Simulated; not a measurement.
The calculation used an electronic-structure code, DFT PBE, scalar-relativistic, plane waves, PAW. All cells share a 420 eV cutoff and Γ-centred k meshes spaced at most about 0.3 Å⁻¹ (about 0.25 or finer for metals, 2π included). No spin polarisation.

These are static total energies at zero pressure.

Two forms of Ca₃Pd were relaxed alike.

A. Space group P6_3/m (No. 176), hexagonal, a = 8.210 Å, c = 4.421 Å. Ca has 3 Pd at 3.08–3.26 Å and 8 Ca at 3.58–3.71 Å; Pd is surrounded by 9 Ca at 3.08–3.26 Å.

B. Space group Pm-3m (No. 221), cubic, a = 4.887 Å. Ca is surrounded by 4 Pd at 3.46 Å and 8 Ca at 3.46 Å; Pd has 12 Ca at 3.46 Å.

**Question.** Which would you expect to be lower, and how large is the difference?

**Answer.** A is lower, by 217 meV/atom. A has space group P6_3/m (No. 176), 32.3 Å³/atom and no gap on its mesh; B has the Cu3Au (L1_2) type, space group Pm-3m (No. 221), 29.2 Å³/atom and no gap. Counting all near atoms (those within 1.25 times the shortest distance at each site), A has Ca 11, Pd 9 and B has Ca 12, Pd 12. The lower one is the more open, so pressure narrows the difference. Both come from invented guesses. The lowest form computed isn't among them: it has space group Pnma (No. 62), 31.5 Å³/atom, is reached from a Materials Project cell and lies 47 meV/atom below the best shown.

Cells relaxed within their symmetry can be saddle points. Some types were kept out of the candidates beforehand, so the set may lack a known form.
